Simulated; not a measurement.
Predict the output of the script below (unnamed code through its Python package).

Script `tasini_convert.py`:
```python
"""Chain to YAML and back, for TaSiNi."""

from pathlib import Path

import dft as az

XC = "lda"
CUTOFF_EV = 420
MESH = (4, 7, 4)
OCCUPATIONS = "Marzari-Vanderbilt"
SIGMA = 0.1

xtal = (
    az.Lattice.of([6.183745, 0.0, 0.0], [0.0, 3.669298, 0.0], [0.0, 0.0, 7.015882])
    .atom("Ta", [0.517174, 0.25, 0.823345])
    .atom("Ta", [0.482826, 0.75, 0.176655])
    .atom("Ta", [0.982826, 0.75, 0.323345])
    .atom("Ta", [0.017174, 0.25, 0.676655])
    .atom("Si", [0.781899, 0.25, 0.115367])
    .atom("Si", [0.218101, 0.75, 0.884633])
    .atom("Si", [0.718101, 0.75, 0.615367])
    .atom("Si", [0.281899, 0.25, 0.384633])
    .atom("Ni", [0.65528, 0.25, 0.430489], moment=2.0)
    .atom("Ni", [0.34472, 0.75, 0.569511], moment=-2.0)
    .atom("Ni", [0.84472, 0.75, 0.930489], moment=2.0)
    .atom("Ni", [0.15528, 0.25, 0.069511], moment=-2.0)
)

job = xtal.calculation()
job = job.functional(XC)
job = job.pseudopotentials("paw")
job = job.basis(CUTOFF_EV)
job = job.kpoints(*MESH).occupations(OCCUPATIONS, width=SIGMA)
job = job.spin("collinear")
job = job.elastic("clamped_ion")
Path("written.yaml").write_text(job.to_yaml())
back = az.Calculation.from_yaml("written.yaml")
print(back.to_python())
print("same input:", back.to_yaml() == job.to_yaml())
```

```console
$ python tasini_convert.py
(
    az.Lattice.of(((6.183745, 0.0, 0.0), (0.0, 3.669298, 0.0), (0.0, 0.0, 7.015882)))
    .atom("Ta", (0.517174, 0.25, 0.823345))
    .atom("Ta", (0.482826, 0.75, 0.176655))
    .atom("Ta", (0.982826, 0.75, 0.323345))
    .atom("Ta", (0.017174, 0.25, 0.676655))
    .atom("Si", (0.781899, 0.25, 0.115367))
    .atom("Si", (0.218101, 0.75, 0.884633))
    .atom("Si", (0.718101, 0.75, 0.615367))
    .atom("Si", (0.281899, 0.25, 0.384633))
    .atom("Ni", (0.65528, 0.25, 0.430489), moment=2.0)
    .atom("Ni", (0.34472, 0.75, 0.569511), moment=-2.0)
    .atom("Ni", (0.84472, 0.75, 0.930489), moment=2.0)
    .atom("Ni", (0.15528, 0.25, 0.069511), moment=-2.0)
    .calculation()
    .basis(cutoff=420.0)
    .kpoints(4, 7, 4)
    .functional("lda")
    .pseudopotentials(kind="paw")
    .spin("collinear")
    .occupations(method="cold", width=0.1)
    .elastic(mode="clamped_ion")
)

same input: True
```

`written.yaml`, as written:
```yaml
crystal:
  lattice:
    - [6.183745, 0.0, 0.0]
    - [0.0, 3.669298, 0.0]
    - [0.0, 0.0, 7.015882]
  atoms:
    - { symbol: Ta, position: [0.517174, 0.25, 0.823345] }
    - { symbol: Ta, position: [0.482826, 0.75, 0.176655] }
    - { symbol: Ta, position: [0.982826, 0.75, 0.323345] }
    - { symbol: Ta, position: [0.017174, 0.25, 0.676655] }
    - { symbol: Si, position: [0.781899, 0.25, 0.115367] }
    - { symbol: Si, position: [0.218101, 0.75, 0.884633] }
    - { symbol: Si, position: [0.718101, 0.75, 0.615367] }
    - { symbol: Si, position: [0.281899, 0.25, 0.384633] }
    - { symbol: Ni, position: [0.65528, 0.25, 0.430489], spin: 2.0 }
    - { symbol: Ni, position: [0.34472, 0.75, 0.569511], spin: -2.0 }
    - { symbol: Ni, position: [0.84472, 0.75, 0.930489], spin: 2.0 }
    - { symbol: Ni, position: [0.15528, 0.25, 0.069511], spin: -2.0 }
basis:
  ecutwfc: 420.0
kpoints:
  mp_grid:
    grid: [4, 7, 4]
hamiltonian:
  xc: lda
  pseudopotentials:
    kind: paw
magnetization:
  spin_polarized: true
scf:
  occupations:
    method: cold
    width: 0.1
elastic:
  mode: clamped_ion
```

The input is only written out: it wasn't run, and its settings aren't tested. The structure comes from a database and needn't be a stable phase.

Timing: the run behind this (12 atoms in its input) took 0.5 s on one thread of Arm Neoverse N1. The host was shared, and the program was a development build.
